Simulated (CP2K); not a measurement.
The system is Al2O3.

```
Al O
1.0
     2.88432    0.00000    0.00000
    -1.44216    2.49790    0.00000
     0.00000    0.00000    9.33675
Al O
2 3
Direct
  0.00165 0.99416 0.15147
  0.00165 0.99416 0.85148
  0.33223 0.67056 0.22133
  0.66556 0.33723 0.99902
  0.33223 0.67056 0.77670
```

The cell comes from a database or a generator and needn't be the stable form of this composition.

The cell isn't the ideal one: atoms moved 0.04 Å in one direction.

Base run:

* Program: CP2K 2026.2
* Functional: PBE
* Potentials or basis: all electrons (GAPW); pob-DZVP-rev2 basis
* Density cutoff: 6803 eV
* k mesh: 11 × 11 × 3
* Occupations: fermi-dirac, width 0.05 eV
* Spin: no spin polarisation

Its results: band gap on the k mesh 5.14 eV, indirect (least direct gap 5.36 eV); pressure 4.1 GPa; largest force 1.091 eV/Å.

Q: The run is repeated on the same cell with these changes: potentials or basis from all electrons (GAPW); pob-DZVP-rev2 basis to all electrons (GAPW); pob-TZVP-rev2 basis; basis sets from Al pob-DZVP-rev2, O pob-DZVP-rev2 to Al pob-TZVP-rev2, O pob-TZVP-rev2. What comes out?

A: Band gap on the k mesh 4.88 eV, indirect (least direct gap 5.13 eV); pressure 0.7 GPa; largest force 0.835 eV/Å.

Caveats: an odd mesh through Γ misses points on the zone boundary, where band edges often lie; the basis of atomic orbitals isn't converged, which shifts pressures, moduli and gaps; forces of over 1 eV/Å show positions far from the minimum, so gaps and moduli don't describe the material at rest (some runs).

Time and hardware: of two timed runs behind this (PBE single point; inputs of 5 atoms), the shorter needed 83 s of wall time and the longer 2.5 min, on one thread of Arm Neoverse V1. Launch command: `OMP_NUM_THREADS=1 cp2k.psmp -i al2o3_scf.inp -o al2o3_scf.out`. The hosts were shared with other jobs.
